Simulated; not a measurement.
**HfS2: relaxation of cell and atoms with PBEsol+D3(BJ)+U**

Crystal: HfS2.

```xyz
3
Lattice="3.7342 0.0000 0.0000 -1.8671 3.2339 0.0000 0.0000 0.0000 6.2129" Properties=species:S:1:pos:R:3 pbc="T T T"
Hf    0.0000    0.0000    0.0000
S     0.0000    2.1560    1.4665
S     1.8671    1.0780    4.7464
```

The cell is a database's computed one.

The cell isn't the ideal one: cell stretched.

```
Program                       : unnamed code
Task                          : relaxation of cell and atoms
Functional                    : PBEsol
Dispersion                    : D3(BJ)
Potentials or basis           : all-electron LAPW, scalar-relativistic
Basis error allowed           : 0.001 eV/atom
k mesh                        : 8 × 8 × 5
Occupations                   : cold, width 0.1 eV
Spin                          : no spin polarisation
Hubbard terms                 : Hf d U = 6.2 eV
Start of the occupations      : auto
Double counting               : fll
Hubbard projectors            : atomic
Scf convergence dr2 threshold : 1e-08
```

- Relaxed volume: 21.27 Å³/atom
- Relaxed cell: a = 3.652 Å, b = 3.652 Å, c = 5.526 Å, α = 90.00°, β = 90.00°, γ = 120.00°
- Space group after relaxing (to 0.05 Å): P-3m1 (No. 164)
- Energy gained by relaxing: 50.7 meV/atom
- Ionic steps: 7
- Pressure after relaxing: 0.0 GPa
- Band gap on the k mesh: 1.32 eV

Step by step:
```tsv
step	energy change (eV)	largest force (eV/Å)	volume (Å³)
1	0.0000	0.5618	75.03
2	-0.0745	0.6180	69.15
3	-0.1457	0.2027	64.30
4	-0.1508	0.0825	64.17
5	-0.1518	0.0022	63.91
6	-0.1518	0.0001	63.82
7	-0.1520	0.0002	63.82
```

Final structure:
```
Hf S
1.0
     3.65184    0.00000    0.00000
    -1.82592    3.16259    0.00000
     0.00000    0.00000    5.52579
Hf S
1 2
Direct
  0.00000 0.00000 0.00000
  0.33333 0.66667 0.25764
  0.66667 0.33333 0.74236
```

Wall time 45 s on 2 threads of Intel(R) Xeon(R) 6975P-C (Granite Rapids) (shared host), peak memory 0.54 GiB.

Caveat: U is the effective U less J, on atomic orbitals that reach past the spheres; spin-orbit coupling is left out, which moves the levels of the heavy elements; an odd mesh through Γ misses points on the zone boundary, where band edges often lie.
